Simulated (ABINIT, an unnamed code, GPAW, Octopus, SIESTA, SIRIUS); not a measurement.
## ZrPbO3: 6 runs at one level of theory

```
Pb Zr O
1.0
     4.20893    0.00000    0.00000
     0.00000    4.20893    0.00000
     0.00000    0.00000    4.20893
Pb Zr O
1 1 3
Cartesian
  2.1045 2.1045 2.1045
  0.0000 0.0000 0.0000
  0.0000 2.1045 0.0000
  0.0000 0.0000 2.1045
  2.1045 0.0000 0.0000
```

The cell is a database's computed one, not the measured one.

Alike in all runs: task single point; functional PBEsol; k mesh 6 × 6 × 6; occupations fermi-dirac, width 0.05 eV; no spin polarisation; no spin-orbit coupling. Pressure is positive in compression and, in plane waves, holds the error of the finite cutoff.

```json
{"program and potentials": "GPAW, PAW data sets generated for this functional", "plane-wave cutoff (eV)": "800", "notes": "-", "band gap (eV)": "2.18", "pressure (GPa)": "-8.34"}
{"program and potentials": "Octopus, pseudodojo_pbesol (PseudoDojo 0.4, PBEsol)", "plane-wave cutoff (eV)": "-", "notes": "-", "band gap (eV)": "2.20", "pressure (GPa)": "-"}
{"program and potentials": "ABINIT, PseudoDojo NC SR PBEsol v0.4.1 standard", "plane-wave cutoff (eV)": "1143", "notes": "-", "band gap (eV)": "2.20", "pressure (GPa)": "-7.54"}
{"program and potentials": "SIRIUS, all-electron FP-LAPW, apw+lo standard", "plane-wave cutoff (eV)": "-", "notes": "-", "band gap (eV)": "2.20", "pressure (GPa)": "-"}
{"program and potentials": "unnamed code, all-electron LAPW, scalar-relativistic", "plane-wave cutoff (eV)": "-", "notes": "-", "band gap (eV)": "2.19", "pressure (GPa)": "-7.42"}
{"program and potentials": "SIESTA, files PseudoDojo sr-pbesol-0.4.1-standard, DZP (energy shift 0.003 Ry; two zetas on semicore shells)", "plane-wave cutoff (eV)": "-", "notes": "atomic basis", "band gap (eV)": "2.17", "pressure (GPa)": "-4.96"}
```

The band gap spans 2.17 (SIESTA, files PseudoDojo sr-pbesol-0.4.1-standard, DZP (energy shift 0.003 Ry; two zetas on semicore shells)) to 2.20 eV (SIRIUS, all-electron FP-LAPW, apw+lo standard), with all-electron results at 2.19 to 2.20. The pressure spans -8.34 (GPAW, PAW data sets generated for this functional) to -4.96 GPa (SIESTA, files PseudoDojo sr-pbesol-0.4.1-standard, DZP (energy shift 0.003 Ry; two zetas on semicore shells)), with all-electron results at -7.42. The pressure on the cell as given of SIESTA, files PseudoDojo sr-pbesol-0.4.1-standard, DZP (energy shift 0.003 Ry; two zetas on semicore shells) lies far from the others; the cause wasn't traced. Spin-orbit coupling, left out here, moves the band edges of heavy atoms. The gap is indirect and read on the mesh alone. Rows in atomic bases carry the error of their basis and grid, which can be large.

The functional is the same throughout but for its coding, so the spread measures potentials, basis and numerics; runs on potential files found faulty are left out.

The runs agree closely on the gap, 2.17 to 2.20 eV, but less well on the pressure, probably because the gap is a difference of levels in which common errors partly cancel, while the pressure follows the total energy's response to strain. Every printed pressure is negative, so the cell is larger than the cubic equilibrium cell of PBEsol and would contract on relaxation. This suggests that it was relaxed with a functional that binds more weakly, such as PBE.

The gap separates mainly O 2p states, pushed up at the valence edge by antibonding mixing with Pb 6s, from empty Zr 4d and Pb 6p states. It lies well below the measured gap of lead zirconate, as expected of a semilocal functional, which lacks the derivative discontinuity; the undistorted cubic structure probably contributes too. The agreement between codes therefore supports the numerical value for PBEsol, not the optical gap of the material. Nothing here tests the cubic cell against the octahedral tilts and Pb displacements of the antiferroelectric ground state.

Wall times with 5 atoms in the input: PBEsol single point in the unnamed code, 12 s on 4 threads. The hosts were shared, and the unnamed code was a development build.
